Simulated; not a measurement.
**TaS2: energy over volume and cell shape**

How does the energy of TaS2 (P6_3/mmc, No. 194; 6 atoms in the cell) change over two coordinates at once? A grid of runs gives the map.

Method: DFT PBEsol+D3(BJ), scalar-relativistic, plane waves, PAW.

72 further runs of the same task are left out: 72 set aside as unsound or not needed.

**What was measured.**

A printed reference work, data compilation reports, for a bulk crystal of TaS2: lattice constant a 3.315 Å.

The results are compared with them further down.

## Step 1: Starting point

The structure is hexagonal, space group P6_3/mmc (No. 194). The conventional cell has a = 3.314 Å, b = 3.314 Å, c = 12.097 Å, α = 90.00°, β = 90.00°, γ = 120.00°. Ta (site symmetry -6m2) is surrounded by 6 S at 2.47 Å. S (site symmetry 3m) has 3 Ta at 2.47 Å as nearest neighbours.

Coordinates:

```cif
data_structure
_symmetry_space_group_name_H-M 'P 1'
_symmetry_Int_Tables_number 1
_cell_length_a 3.3140
_cell_length_b 3.3140
_cell_length_c 12.0970
_cell_angle_alpha 90.000
_cell_angle_beta 90.000
_cell_angle_gamma 120.000
_cell_volume 115.06
loop_
_atom_site_label
_atom_site_type_symbol
_atom_site_fract_x
_atom_site_fract_y
_atom_site_fract_z
_atom_site_occupancy
Ta1 Ta 0.00000 0.00000 0.25000 1
Ta2 Ta 0.00000 0.00000 0.75000 1
S1 S 0.33333 0.66667 0.12120 1
S2 S 0.66667 0.33333 0.62120 1
S3 S 0.33333 0.66667 0.37880 1
S4 S 0.66667 0.33333 0.87880 1
```

The structure comes from the Crystallography Open Database.

## Step 2: Quick check of gap, pressure and forces

input.yaml reads:

```yaml
crystal:
  lattice:
    - [3.3140007846, 0.0, 0.0]
    - [-1.6570003923, 2.8700088676, 0.0]
    - [0.0, 0.0, 12.097]
  atoms:
    - { symbol: Ta, position: [0.0, 0.0, 0.25] }
    - { symbol: Ta, position: [0.0, 0.0, 0.75] }
    - { symbol: S, position: [0.3333333333, 0.6666666667, 0.1212] }
    - { symbol: S, position: [0.6666666667, 0.3333333333, 0.6212] }
    - { symbol: S, position: [0.3333333333, 0.6666666667, 0.3788] }
    - { symbol: S, position: [0.6666666667, 0.3333333333, 0.8788] }
basis:
  ecutwfc: 420
kpoints:
  mp_grid: { grid: [6, 6, 2] }
hamiltonian:
  xc: pbesol
  pseudopotentials: { kind: paw }
  dispersion: d3bj
scf:
  occupations: { method: gaussian, width: 0.1 }
output:
  forces: true
  stress: true
  eigenvalues: true
```

Launch:

```bash
$ dft run input.yaml --threads 4 --pin off --max-ram 8192MiB --backend cpu --events-out ev --progress --plain --runs-dir out
```

Log (excerpt; [...] marks lines left out):

```text
Warning: RAYON_NUM_THREADS=4 ignored (pool sized by the plan → 4); use --threads N
[...]
Pseudopotentials: kind: paw
Pseudopotential: Ta, paw, valence charge 13, recommended cutoff 420 eV (normal), Ta.paw
Pseudopotential: S, paw, valence charge 6, recommended cutoff 420 eV (normal), S.paw
Functional definition: PBEsol
[...]
Crystal: 6 atoms, lattice volume = 115.057 Å³
Basis set: ecut = 420 eV, 2261 PW (Γ), exchange–correlation on 48×48×162 points (8 copies of the dense FFT grid, shifted against one another)
Bands: 31, of which v1, the nominal top of the filled ones, is band 25 counted from 1 (24 counted from 0)
Symmetry: 24 space group operations
Space group: P63/mmc (ITA 194), of the structure as read, at distance tolerance 4.9e-5 Å
[...]
SCF converged after 7 iterations
Free energy (F): -23161.527965 eV
[...]
E sigma→0 (E₀):  -23161.514029 eV
Entropy (-TS):   -0.027872 eV (-4.645 meV/atom)
Fermi energy:    9.639339 eV
[...]
--- Forces (eV/Å), atoms counted from 1 ---
  atom   1  Ta    -0.00000000    -0.00000000     0.00000000
  atom   2  Ta     0.00000000     0.00000000    -0.00000000
  atom   3  S      0.00000000    -0.00000000     0.01426675
  atom   4  S     -0.00000000     0.00000000     0.01426675
  atom   5  S     -0.00000000    -0.00000000    -0.01426675
  atom   6  S     -0.00000000     0.00000000    -0.01426675
[...]
--- Stress (GPa, compression-positive) ---
       -5.329270      -0.000000      -0.000000
        0.000000      -5.329270       0.000000
       -0.000000       0.000000      -3.671168
  P = ⅓ Tr σ = -4.7766 GPa (-47.766 kbar)
--- Band table (eV; the first three rows and the last of 14) ---
[...]
```

Wall time 2.5 s (4 threads of Arm Neoverse N1, shared host); peak memory 0.42 GiB.

The probe gives pressure -4.8 GPa, largest force 0.01 eV/Å, gap on this mesh none (metal). The gap decides the next run's mesh: 12×12×4 points.

## Step 3: Relaxing cell and atoms

input.yaml, as its differences from that of step 2:

```diff
@@ -15,3 +15,3 @@
 kpoints:
-  mp_grid: { grid: [6, 6, 2] }
+  mp_grid: { grid: [12, 12, 4] }
 hamiltonian:
@@ -26 +26,6 @@
   eigenvalues: true
+relax:
+  adjacent_minimum: "off"
+  f_tol: 0.005
+  max_steps: 80
+  cell: { stress_tol: 0.05 }
```

Launch:

```bash
$ dft run input.yaml --threads 4 --pin off --max-ram 8192MiB --backend cpu --events-out ev --progress --plain --runs-dir out
```

Log:

```text
Warning: RAYON_NUM_THREADS=4 ignored (pool sized by the plan → 4); use --threads N
Engine: dft, aarch64-unknown-linux-gnu
[... 4 set-up lines as earlier in the session ...]
  exchange = pbesol_x
  correlation = pbesol_c
Crystal: 6 atoms, lattice volume = 115.057 Å³
Basis set: ecut = 420 eV, 2261 PW (Γ), exchange–correlation on 48×48×162 points (8 copies of the dense FFT grid, shifted against one another)
Bands: 31, of which v1, the nominal top of the filled ones, is band 25 counted from 1 (24 counted from 0)
[... 2 set-up lines as earlier in the session ...]
k-points: 57 of 576
Non-local potential: Ta, projectors of the file, l = 0: 3, l = 1: 2, l = 2: 2, l = 3: 1
Non-local potential: S, projectors of the file, l = 0: 2, l = 1: 2, l = 2: 2
PAW form: soft (Blöchl's): semilocal exchange-correlation on the pseudo side does not see the compensation charge
PAW frozen core: Ta, regenerated for the run's functional, and the local potential with it (the file was generated under x = pbe(κ = 0.804, μ = 0.2195149727645171), c = pbe(β = 0.06672455060314922))
PAW frozen core: S, regenerated for the run's functional, and the local potential with it (the file was generated under x = pbe(κ = 0.804, μ = 0.2195149727645171), c = pbe(β = 0.06672455060314922))
PAW one-centre angular grid: Ta, 590 points (default); XC on 64 Gauss nodes
PAW one-centre angular grid: S, 110 points (default); XC on 64 Gauss nodes
Initial density: superposition of atomic densities (neutral atoms: chi_scale 0, normalization atom), corrected by the library's trained network
Initial wavefunctions: pseudopotential atomic-orbital guess
Functional: x = pbesol(κ = 0.804, μ = 0.12345679012345678), c = pbesol(β = 0.046)
SCF iter   1: F=—  HF=-23161.547557 eV  |F-HF|=—  |Δ(HF+E_count)|=         —  Δρ=6.66e-3  dr2=8.87e-2  ethr=1.77e-3  ⟨swp⟩=5.6  Hψ=7924  notcnv=0  defer=10
preconditioner: auto → Kerker (q_TF=auto, 2.374 Å⁻¹)  [metal: Δε(μ)=0.035 eV  Ē_g=8.152 eV  σ=0.100 eV  W_gap=0.19  n_scr=26 (ndim 8)  ℏωp=20.2 eV  f_vac=0.009  D(μ)=4.46/eV (n_scr^D=40)]
SCF iter   2: F=—  HF=-23161.540531 eV  |F-HF|=—  |Δ(HF+E_count)|=   7.03e-3  Δρ=3.60e-3  dr2=2.42e-2  ethr=1.77e-4  ⟨swp⟩=1.0  Hψ=2224  notcnv=0  defer=11
SCF iter   3: F=—  HF=-23161.538874 eV  |F-HF|=—  |Δ(HF+E_count)|=   1.66e-3  Δρ=4.26e-4  dr2=2.16e-4  ethr=4.83e-5  ⟨swp⟩=2.0  Hψ=2327  notcnv=0  defer=11
SCF iter   4: F=—  HF=-23161.538933 eV  |F-HF|=—  |Δ(HF+E_count)|=   5.88e-5  Δρ=1.10e-4  dr2=3.45e-5  ethr=4.33e-7  ⟨swp⟩=2.0  Hψ=2640  notcnv=0  defer=11
SCF iter   5: F=—  HF=-23161.538895 eV  |F-HF|=—  |Δ(HF+E_count)|=   3.79e-5  Δρ=3.37e-5  dr2=4.99e-6  ethr=6.90e-8  ⟨swp⟩=2.3  Hψ=2366  notcnv=0  defer=11
SCF iter   6: F=—  HF=-23161.538897 eV  |F-HF|=—  |Δ(HF+E_count)|=   1.95e-6  Δρ=1.08e-5  dr2=4.04e-7  ethr=9.97e-9  ⟨swp⟩=2.0  Hψ=2425  notcnv=0  defer=11
SCF iter   7: F=-23161.538897 eV  HF=-23161.538897 eV  |F-HF|=1.75e-9  |Δ(HF+E_count)|=   7.02e-8  Δρ=2.69e-6  dr2=1.02e-8  ethr=2.00e-10  ⟨swp⟩=10.2  Hψ=8153  notcnv=0
SCF 1 converged in 7 iterations: F = -23161.538897 eV  dr2 = 1.02e-8
relax step   1: F+E_penalty+E_count = -23161.53889741 eV  Δ(F+E_penalty+E_count) = +0.000e0 eV  max|allowed force component| = 8.147e-2 eV/Å  Δτ_max = 0.0000 Å  P = -4.802 GPa  Ω = 115.057 Å³  (7 SCF iters, dr2 threshold 1.00e-7 eV, accepted)
Crystal: 6 atoms, lattice volume = 100.869 Å³
Basis set: ecut = 420 eV, 1959 PW (Γ), exchange–correlation on 48×48×162 points (8 copies of the dense FFT grid, shifted against one another)
Initial density: handed on by an earlier stage of this run
Initial wavefunctions: those handed on with the density
SCF iter   1: F=—  HF=-23161.915137 eV  |F-HF|=—  |Δ(HF+E_count)|=         —  Δρ=2.05e-2  dr2=1.96e0  ethr=3.10e-3  ⟨swp⟩=8.3  Hψ=7593  notcnv=0  defer=7
preconditioner: auto → Kerker (q_TF=auto, 2.427 Å⁻¹)  [metal: Δε(μ)=0.013 eV  Ē_g=8.430 eV  σ=0.100 eV  W_gap=0.08  n_scr=26 (ndim 8)  ℏωp=21.6 eV  f_vac=0.000  D(μ)=3.89/eV (n_scr^D=38)]
SCF iter   2: F=—  HF=-23161.707725 eV  |F-HF|=—  |Δ(HF+E_count)|=   2.07e-1  Δρ=1.07e-2  dr2=6.28e-1  ethr=3.10e-3  ⟨swp⟩=1.0  Hψ=2223  notcnv=0  defer=17
SCF iter   3: F=—  HF=-23161.600953 eV  |F-HF|=—  |Δ(HF+E_count)|=   1.07e-1  Δρ=2.56e-3  dr2=2.04e-2  ethr=1.26e-3  ⟨swp⟩=3.0  Hψ=2667  notcnv=0  defer=55
SCF iter   4: F=—  HF=-23161.597301 eV  |F-HF|=—  |Δ(HF+E_count)|=   3.65e-3  Δρ=7.99e-4  dr2=9.15e-4  ethr=4.09e-5  ⟨swp⟩=2.0  Hψ=2471  notcnv=0  defer=61
SCF iter   5: F=—  HF=-23161.597419 eV  |F-HF|=—  |Δ(HF+E_count)|=   1.18e-4  Δρ=2.18e-4  dr2=5.94e-5  ethr=1.83e-6  ⟨swp⟩=2.2  Hψ=2607  notcnv=0  defer=61
SCF iter   6: F=—  HF=-23161.597445 eV  |F-HF|=—  |Δ(HF+E_count)|=   2.53e-5  Δρ=4.30e-5  dr2=2.29e-6  ethr=1.19e-7  ⟨swp⟩=2.0  Hψ=2731  notcnv=0  defer=63
SCF iter   7: F=-23161.597447 eV  HF=-23161.597447 eV  |F-HF|=4.78e-8  |Δ(HF+E_count)|=   2.24e-6  Δρ=1.08e-5  dr2=1.48e-7  ethr=1.20e-9  ⟨swp⟩=10.8  Hψ=8156  notcnv=0
SCF 2 converged in 7 iterations: F = -23161.597447 eV  dr2 = 1.48e-7
relax step   2: F+E_penalty+E_count = -23161.59744699 eV  Δ(F+E_penalty+E_count) = -5.855e-2 eV  max|allowed force component| = 2.357e-1 eV/Å  Δτ_max = 0.1291 Å  P = +2.831 GPa  Ω = 100.869 Å³  energy of the carried Pulay correction = +2.245e-3 eV  (7 SCF iters, dr2 threshold 6.00e-7 eV, accepted)
Crystal: 6 atoms, lattice volume = 104.137 Å³
Basis set: ecut = 420 eV, 2091 PW (Γ), exchange–correlation on 48×48×162 points (8 copies of the dense FFT grid, shifted against one another)
iter 1 solved again at ethr=3.76e-4 eV; its pass at ethr=3.10e-3 eV (dr2=1.88e-1 eV) is discarded
SCF iter   1: F=—  HF=-23161.740894 eV  |F-HF|=—  |Δ(HF+E_count)|=         —  Δρ=6.13e-3  dr2=1.91e-1  ethr=3.76e-4  ⟨swp⟩=1.3  Hψ=10351  notcnv=0
preconditioner: auto → Kerker (q_TF=auto, 2.414 Å⁻¹)  [metal: Δε(μ)=0.022 eV  Ē_g=8.543 eV  σ=0.100 eV  W_gap=0.12  n_scr=26 (ndim 8)  ℏωp=21.2 eV  f_vac=0.001  D(μ)=4.22/eV (n_scr^D=38)]
SCF iter   2: F=—  HF=-23161.720200 eV  |F-HF|=—  |Δ(HF+E_count)|=   2.07e-2  Δρ=3.18e-3  dr2=6.02e-2  ethr=3.76e-4  ⟨swp⟩=1.0  Hψ=1767  notcnv=0
SCF iter   3: F=—  HF=-23161.709691 eV  |F-HF|=—  |Δ(HF+E_count)|=   1.05e-2  Δρ=7.50e-4  dr2=2.08e-3  ethr=1.20e-4  ⟨swp⟩=2.1  Hψ=2254  notcnv=0
SCF iter   4: F=—  HF=-23161.709369 eV  |F-HF|=—  |Δ(HF+E_count)|=   3.23e-4  Δρ=2.44e-4  dr2=8.73e-5  ethr=4.15e-6  ⟨swp⟩=2.0  Hψ=2488  notcnv=0
SCF iter   5: F=—  HF=-23161.709360 eV  |F-HF|=—  |Δ(HF+E_count)|=   8.71e-6  Δρ=4.99e-5  dr2=3.65e-6  ethr=1.75e-7  ⟨swp⟩=2.0  Hψ=2618  notcnv=0
SCF iter   6: F=-23161.709363 eV  HF=-23161.709363 eV  |F-HF|=2.07e-7  |Δ(HF+E_count)|=   3.38e-6  Δρ=1.31e-5  dr2=2.34e-7  ethr=1.20e-9  ⟨swp⟩=7.8  Hψ=8484  notcnv=0
SCF 3 converged in 6 iterations: F = -23161.709363 eV  dr2 = 2.34e-7
relax step   3: F+E_penalty+E_count = -23161.70936338 eV  Δ(F+E_penalty+E_count) = -1.119e-1 eV  max|allowed force component| = 1.379e-1 eV/Å  Δτ_max = 0.0153 Å  P = -0.658 GPa  Ω = 104.137 Å³  energy of the carried Pulay correction = +1.702e-3 eV  (6 SCF iters, dr2 threshold 6.00e-7 eV, accepted)
[... 12 lines left out ...]
relax step   4: F+E_penalty+E_count = -23161.71453382 eV  Δ(F+E_penalty+E_count) = -5.170e-3 eV  max|allowed force component| = 5.929e-2 eV/Å  Δτ_max = 0.0142 Å  P = -0.128 GPa  Ω = 103.028 Å³  energy of the carried Pulay correction = +1.885e-3 eV  (6 SCF iters, dr2 threshold 6.00e-7 eV, accepted)
[... 12 lines left out ...]
relax step   5: F+E_penalty+E_count = -23161.71394730 eV  Δ(F+E_penalty+E_count) = +5.865e-4 eV  max|allowed force component| = 1.102e-1 eV/Å  Δτ_max = 0.0165 Å  P = +0.582 GPa  Ω = 103.493 Å³  energy of the carried Pulay correction = +1.808e-3 eV  (6 SCF iters, dr2 threshold 2.20e-7 eV, rejected (line search))
[... 11 lines left out ...]
relax step   6: F+E_penalty+E_count = -23161.71527773 eV  Δ(F+E_penalty+E_count) = -7.439e-4 eV  max|allowed force component| = 6.516e-3 eV/Å  Δτ_max = 0.0067 Å  P = +0.020 GPa  Ω = 103.302 Å³  energy of the carried Pulay correction = +1.839e-3 eV  (7 SCF iters, accepted)
[... 11 lines left out ...]
relax step   7: F+E_penalty+E_count = -23161.71530985 eV  Δ(F+E_penalty+E_count) = -3.212e-5 eV  max|allowed force component| = 1.472e-4 eV/Å  Δτ_max = 0.0020 Å  P = +0.002 GPa  Ω = 103.428 Å³  energy of the carried Pulay correction = +1.819e-3 eV  (6 SCF iters, dr2 threshold 1.10e-8 eV, accepted)
Basis set: ecut = 420 eV, 2077 PW (Γ), exchange–correlation on 48×48×160 points (8 copies of the dense FFT grid, shifted against one another)
Initial wavefunctions: pseudopotential atomic-orbital guess (no wavefunctions were taken with the density)
iter 1 solved again at ethr=1.37e-7 eV; its pass at ethr=3.10e-3 eV (dr2=6.87e-5 eV) is discarded
SCF iter   1: F=—  HF=-23161.714118 eV  |F-HF|=—  |Δ(HF+E_count)|=         —  Δρ=8.51e-5  dr2=7.79e-7  ethr=1.37e-7  ⟨swp⟩=3.0  Hψ=12343  notcnv=0
preconditioner: auto → Kerker (q_TF=auto, 2.417 Å⁻¹)  [metal: Δε(μ)=0.030 eV  Ē_g=8.504 eV  σ=0.100 eV  W_gap=0.17  n_scr=26 (ndim 8)  ℏωp=21.3 eV  f_vac=0.000  D(μ)=4.01/eV (n_scr^D=38)]
SCF iter   2: F=—  HF=-23161.714138 eV  |F-HF|=—  |Δ(HF+E_count)|=   1.98e-5  Δρ=4.46e-5  dr2=2.13e-7  ethr=1.56e-9  ⟨swp⟩=2.2  Hψ=2690  notcnv=0
SCF iter   3: F=—  HF=-23161.714139 eV  |F-HF|=—  |Δ(HF+E_count)|=   3.57e-7  Δρ=1.49e-6  dr2=1.23e-9  ethr=4.27e-10  ⟨swp⟩=2.5  Hψ=3164  notcnv=0
SCF iter   4: F=—  HF=-23161.714139 eV  |F-HF|=—  |Δ(HF+E_count)|=  1.06e-10  Δρ=4.69e-7  dr2=1.51e-10  ethr=2.45e-12  ⟨swp⟩=2.6  Hψ=2653  notcnv=0
iter 5 did not close the SCF: its close was put off for the readings that it lacked (scf_convergence_deferred on its scf_iter line)
SCF iter   5: F=-23161.714139 eV  HF=-23161.714139 eV  |F-HF|=1.09e-11  |Δ(HF+E_count)|=    0.00e0  Δρ=7.00e-8  dr2=1.06e-11  ethr=1.00e-12  ⟨swp⟩=1.0  Hψ=1767  notcnv=0
SCF iter   6: F=-23161.714139 eV  HF=-23161.714139 eV  |F-HF|=7.28e-12  |Δ(HF+E_count)|=  7.28e-12  Δρ=2.01e-8  dr2=1.28e-12  ethr=1.00e-12  ⟨swp⟩=3.1  Hψ=5710  notcnv=0
SCF 8 converged in 6 iterations: F = -23161.714139 eV  dr2 = 1.28e-12
relax step   8: F+E_penalty+E_count = -23161.71413863 eV  Δ(F+E_penalty+E_count) = +1.171e-3 eV  max|allowed force component| = 1.597e-4 eV/Å  Δτ_max = 0.0000 Å  P = -0.010 GPa  Ω = 103.428 Å³  stress off target by 1.07e-2 GPa  SCF on the basis re-selected at this cell (its energy is not comparable with the rows above)  (6 SCF iters)
basis re-selected at this cell: Δ(F+E_penalty+E_count) = +1.171e-3 eV, ΔP = -0.012 GPa vs the last step (what re-selecting the basis moved, of the pressure what is left beyond the Pulay correction that the steps carried, after the strain that the cell walked since its last selection, with what the two solves' SCF thresholds leave and, on support functions, any second-order correction that the steps lacked; it is no measure of the basis error at this ecutwfc). The dense FFT grid was sized anew with the basis: this SCF ran on 24×24×80 points, the steps before it on 24×24×81, so part of this shift can come from that change (see relax.cell in the input reference). This SCF's stress stands 1.07e-2 GPa from its target on what of the cell is left free (relax.cell.stress_tol is 5.00e-2 GPa) and its largest allowed force component is 1.60e-4 eV/Å (relax.f_tol is 5.00e-3 eV/Å): within both
SCF converged after 6 iterations
Free energy (F): -23161.714139 eV
Harris-Foulkes:  -23161.714139 eV  (|F-HF|=7.28e-12)
Internal energy: -23161.694103 eV  (E = F + TS)
E sigma→0 (E₀):  -23161.704121 eV
Entropy (-TS):   -0.020036 eV (-3.339 meV/atom)
Fermi energy:    11.426949 eV
--- Per-component energies (eV) ---
  E_band       = -294.079559
  E_kinetic    = 1167.172241
  E_local      = -2370.928139  (includes V_loc(G=0)·N_el)
  E_nonlocal   = 149.583679
  E_hartree    = 887.042781
  E_xc         = -822.428463
  E_vxc        = -762.332799  (∫ρ·V_xc dr)
  E_paw        = -18882.592868  (= ΣΔE_a)
  E_vpaw       = -251.660425  (= ΣTr[D̂ρ^β])
  E_aug_tail   = 0.000281  (compensation charges beyond the density's cutoff)
  E_ewald      = -3287.704531
  E_disp       = -2.514173  (pairwise vdW)
  E_core_change = 0.675090  (= ΣΔE_core)
  E_smearing   = -0.020036  (= −TS)
  E_closure    = -0.000000  (closes the sum)
  Σ components = -23161.714139   (vs F -23161.714139, Δ=0.00e0)
--- Forces (eV/Å), atoms counted from 1 ---
  atom   1  Ta    -0.00000000    -0.00000000     0.00000000
  atom   2  Ta     0.00000000     0.00000000    -0.00000000
  atom   3  S     -0.00000000    -0.00000000    -0.00015966
  atom   4  S     -0.00000000     0.00000000    -0.00015966
  atom   5  S     -0.00000000    -0.00000000     0.00015966
  atom   6  S     -0.00000000     0.00000000     0.00015966
  max |Σ_I F_I| component: 4.39e-17 eV/Å
--- Stress (GPa, compression-positive) ---
       -0.010077       0.000000      -0.000000
        0.000000      -0.010077       0.000000
       -0.000000       0.000000      -0.010738
  P = ⅓ Tr σ = -0.0103 GPa (-0.103 kbar)
--- Band table (eV; the first three rows and the last of 57) ---
  k-point 0: bands = ["-56.2754", "-56.2754", "-22.8639", "-22.8634", "-22.6899", "-22.6899", "-22.6899", "-22.6899", "-3.3376", "-2.6845", "-1.9687", "-0.8253", "4.4410", "6.5296", "8.2283", "8.8944", "8.8944", "9.0010", "9.0010", "10.0758", "10.0758", "10.1698", "10.1698", "11.8079", "11.8342", "13.3171", "14.5036", "14.5036", "14.6633", "14.6633", "14.9422"]
  k-point 1: bands = ["-56.2754", "-56.2754", "-22.8638", "-22.8634", "-22.6899", "-22.6899", "-22.6898", "-22.6898", "-3.2780", "-2.8560", "-1.7351", "-0.9684", "4.6658", "6.0324", "8.8066", "8.9087", "8.9087", "8.9839", "8.9839", "10.0915", "10.0915", "10.1577", "10.1577", "10.8859", "12.5404", "13.2448", "14.5067", "14.5067", "14.6151", "14.6151", "14.9766"]
  k-point 2: bands = ["-56.2754", "-56.2754", "-22.8636", "-22.8636", "-22.6899", "-22.6899", "-22.6899", "-22.6899", "-3.1064", "-3.1064", "-1.3228", "-1.3228", "5.2589", "5.2589", "8.9449", "8.9449", "8.9449", "8.9449", "9.8335", "9.8335", "10.1264", "10.1264", "10.1264", "10.1264", "13.0041", "13.0041", "14.5409", "14.5409", "14.5409", "14.5409", "15.0298"]
  k-point 56: bands = ["-56.2534", "-56.2534", "-22.9859", "-22.9859", "-22.9389", "-22.9389", "-22.7753", "-22.7753", "-0.7777", "-0.7777", "-0.6665", "-0.6665", "5.8955", "5.8955", "6.3265", "6.3265", "6.9881", "6.9881", "7.8068", "7.8068", "8.4870", "8.4870", "9.4419", "9.4419", "12.2161", "12.2161", "14.0137", "14.0137", "15.2242", "15.2242", "17.0857"]
--- Relaxed structure (7 steps of the walk, 6 accepted, 1 SCFs on fresh bases) ---
  F+E_penalty+E_count = -23161.71413863 eV   max|allowed force component| = 1.597e-4 eV/Å   (the final SCF, on the basis selected at the relaxed cell)
  cell:  # Å, volume = 103.4279 Å³
    - [3.2571063263853195, 6.998325482388834e-34, 5.467775509648847e-36]
    - [-1.6285531631926597, 2.8207368214766957, 1.5125405101799937e-33]
    - [-2.5347753212010596e-33, 6.386835454994796e-33, 11.257534299543277]
  atoms:
    - { symbol: Ta, position: [-1.0720631204888287e-32, -8.281454532717236e-33, 0.25] }
    - { symbol: Ta, position: [8.249428899712005e-33, 7.574984155608499e-33, 0.75] }
    - { symbol: S, position: [0.3333333333333333, 0.6666666666666666, 0.11133941815177813] }
    - { symbol: S, position: [0.6666666666666666, 0.3333333333333333, 0.6113394181517782] }
    - { symbol: S, position: [0.3333333333333333, 0.6666666666666666, 0.3886605818482219] }
    - { symbol: S, position: [0.6666666666666666, 0.3333333333333333, 0.8886605818482219] }
```

Run time: 49 s. Hardware: 4 threads of Arm Neoverse N1, shared host; peak memory 0.53 GiB.

The steps of the relaxation:

```
step  energy from step 1 (eV/cell)  largest force component (eV/Å)  pressure (GPa)  volume (Å³)
   1                        0.0000                          0.0815           -4.80       115.06
   2                       -0.0586                          0.2357            2.83       100.87
   3                       -0.1705                          0.1379           -0.66       104.14
   4                       -0.1756                          0.0593           -0.13       103.03
   5                       -0.1751                          0.1102            0.58       103.49
   6                       -0.1764                          0.0065            0.02       103.30
   7                       -0.1764                          0.0001            0.00       103.43
   8                       -0.1752                          0.0002           -0.01       103.43
```

Step 1 is the start. Step 8 repeats the geometry before it on a plane-wave basis chosen anew for that cell, so its energy need not be comparable with the rows above. Step 5 was tried and not accepted.

|  | before | after | change |
| --- | --- | --- | --- |
| a (Å) | 3.314 | 3.257 | -1.7 % |
| b (Å) | 3.314 | 3.257 | -1.7 % |
| c (Å) | 12.097 | 11.258 | -6.9 % |
| volume (Å³/atom) | 19.18 | 17.24 | -10.1 % |
| shortest distance (Å) | 2.467 | 2.444 | -1.0 % |
| space group (0.01 Å) | P6_3/mmc | P6_3/mmc | same |

Forces and stress were held to the start's 24 operations: a distortion of lower symmetry was not tested.

[end of part 1 of 3]
